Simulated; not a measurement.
Gradients around a point defect in SnO2 with Zr replacing Sn

Defect: Zr replacing Sn, neutral cell, 36 atoms; a supercell of SnO2 (rutile type, P4_2/mnm) built from a measured structure from the Crystallography Open Database (COD), with the ions relaxed around the defect (PBE).

Space group Pmmm (No. 47); a = 6.7005, b = 6.7005, c = 9.5595 Å.

| site | Wyckoff | site symmetry | x | y | z |
| --- | --- | --- | --- | --- | --- |
| Zr | 1a | mmm | 0.0000 | 0.0000 | 0.0000 |
| Sn2 | 2q | mm2 | 0.0000 | 0.0000 | 0.3343 |
| Sn4 | 1f | mmm | 0.5000 | 0.5000 | 0.0000 |
| Sn5 | 2t | mm2 | 0.5000 | 0.5000 | 0.3335 |
| Sn7 | 2s | mm2 | 0.5000 | 0.0000 | 0.1665 |
| Sn8 | 1d | mmm | 0.5000 | 0.0000 | 0.5000 |
| Sn10 | 2r | mm2 | 0.0000 | 0.5000 | 0.1679 |
| Sn11 | 1g | mmm | 0.0000 | 0.5000 | 0.5000 |
| O13 | 2i | 2mm | 0.3067 | 0.0000 | 0.0000 |
| O14 | 4w | .m. | 0.3053 | 0.0000 | 0.3331 |
| O16 | 2k | 2mm | 0.8059 | 0.5000 | 0.0000 |
| O17 | 4x | .m. | 0.8047 | 0.5000 | 0.3340 |
| O19 | 4v | m.. | 0.5000 | 0.3054 | 0.1666 |
| O20 | 2p | m2m | 0.5000 | 0.3050 | 0.5000 |
| O22 | 4u | m.. | 0.0000 | 0.8041 | 0.1686 |
| O23 | 2n | m2m | 0.0000 | 0.8051 | 0.5000 |

One atom of each set is listed.

Computed with an electronic-structure code: DFT, PBE, plane waves and PAW (field gradients read without the response of the frozen cores, which leaves them typically 4 to 6 % off), scalar-relativistic, 420 eV cutoff, Γ-centred 4×4×3 k-points, Fermi–Dirac smearing 0.01 eV.

Conventions: |V_zz| ≥ |V_yy| ≥ |V_xx|, η = (V_xx − V_yy)/V_zz, C_Q = eQV_zz/h.

Moments used: Q(91Zr) = -176.0 mb; Q(17O) = -25.58 mb. A dash for C_Q marks nuclei without such a moment.

Q: What gradients do the nuclei at and around the defect feel?

A: The run is not spin-polarised.

```csv
site,atoms alike,distance (Å),to the next image (Å),V_zz (10²¹ V/m²),η,C_Q (MHz)
Zr,1,0.00,6.70,9.35,0.11,-39.8
O13,2,2.06,4.65,-7.04,0.90,4.35
O22,4,2.08,5.62,7.75,0.80,-4.79
Sn2,2,3.20,6.36,3.96,0.74,–
O16,2,3.59,3.59,-10.67,0.15,6.60
Sn7,2,3.71,3.71,5.47,0.81,–
Sn10,2,3.71,3.71,5.86,0.30,–
O14,4,3.78,5.64,-10.94,0.15,6.76
O19,4,4.24,4.24,-10.78,0.15,6.67
Sn4,1,4.74,4.74,5.06,0.72,–
O17,4,4.81,4.81,-10.96,0.16,6.78
O23,2,4.95,4.95,-10.71,0.17,6.63
Sn8,1,5.84,5.84,5.45,0.48,–
O20,2,6.18,6.18,-10.92,0.16,6.75
```

The nearest sites are listed, then the nearest (where missing) and the farthest of each element: 14 of 16 sites, with |V_zz| up to 5.42 on the others.

In the pure host the sites of O and Sn aren't cubic and carry a gradient already, which isn't given here, so their values aren't the defect's effect alone.

The impurity has 6 O at 2.06–2.08 Å.

The defect repeats with the cell of 36 atoms, so it feels its images. O16, Sn7, Sn10, O19, Sn4, O17 and O23 and others lie about as near to a second image as to the first, so V_zz and η there (zeros too) aren't those beside a lone defect. The relaxation keeps the site symmetry mmm of the start, so the impurity can't leave its site; a start off the site could end lower. Without spin–orbit coupling (the program notes it for Sn and Zr) the gradients can shift by some per cent, and by up to a factor of two, as the program warns. The cell keeps the host's lattice, and with the defect in it the PBE pressure is 12 GPa. Where η is near 1 the sign of V_zz means little.

The relaxation (4 steps) took 94 s of wall time (6.1 min of CPU time) and 2.7 GiB at its peak, on 4 threads of Intel Xeon Platinum 8259CL CPU @ 2.50GHz (Skylake/Cascade Lake) (x86_64; 16 cores open to the job, memory cap 8.0 GiB, no GPU), a shared host with a load of 0.2 a core.
